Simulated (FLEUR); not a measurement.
The system is CsAu.

```xyz
2
Lattice="4.2580 0.0000 0.0000 0.0000 4.2580 0.0000 0.0000 0.0000 4.2580" Properties=species:S:1:pos:R:3 pbc="T T T"
Au    0.0000    0.0000    0.0000
Cs    2.1290    2.1290    2.1290
```

- Program: FLEUR MaX-R8.1 (later development tree)
- Task: single point
- Functional: PBE
- Potentials or basis: all-electron
- Basis: FLAPW
- Kmax: 3.8 1/bohr
- k mesh: 6 × 6 × 6
- Occupations: fermi-dirac, width 0.05 eV
- Spin: no spin polarisation
- Gmax: 11.8 1/bohr
- Muffin-tin radii: Au 2.66, Cs 2.66 bohr
- lmax: Au 11, Cs 11
- Local orbitals a species: Au 5, Cs 6
- Max iterations: 60
- Mixing factor: 0.05
- Mixer: Anderson
- Mixer history: 15
- Density convergence: 1e-05 me/bohr^3

On this cell: largest force zero by symmetry; band gap on the k mesh 0.98 eV, indirect (least direct gap 1.58 eV).

The same run follows on a disturbed copy (atoms moved at random, drawn with an rms of 0.05 Å):

```xyz
2
Lattice="4.2580 0.0000 0.0000 0.0000 4.2580 0.0000 0.0000 0.0000 4.2580" Properties=species:S:1:pos:R:3 pbc="T T T"
Au   -0.0401   -0.0212    0.0146
Cs    2.1362    2.1537    2.0852
```

Task: What does the disturbed cell give?

Result: The energy moves by +1.8 meV/atom; largest force 0.082 eV/Å; band gap on the k mesh 0.99 eV, indirect (least direct gap 1.60 eV).

Forces on the atoms (eV/Å):
```
Au   0.044  0.043 -0.054
Cs  -0.044 -0.042  0.053
```

Caveats: spin-orbit coupling is left out, which moves the levels of the heavy elements.

A k mesh can miss the band edges.

Of two timed runs behind this (PBE single point; inputs of 2 atoms), the shorter needed 73 s of wall time and the longer 18 min, on one thread of Arm Neoverse V1. Launch command: `inpgen -f crystal.txt -profile fastHighL; fleur_MPI`. The hosts were shared, so the times are rough.
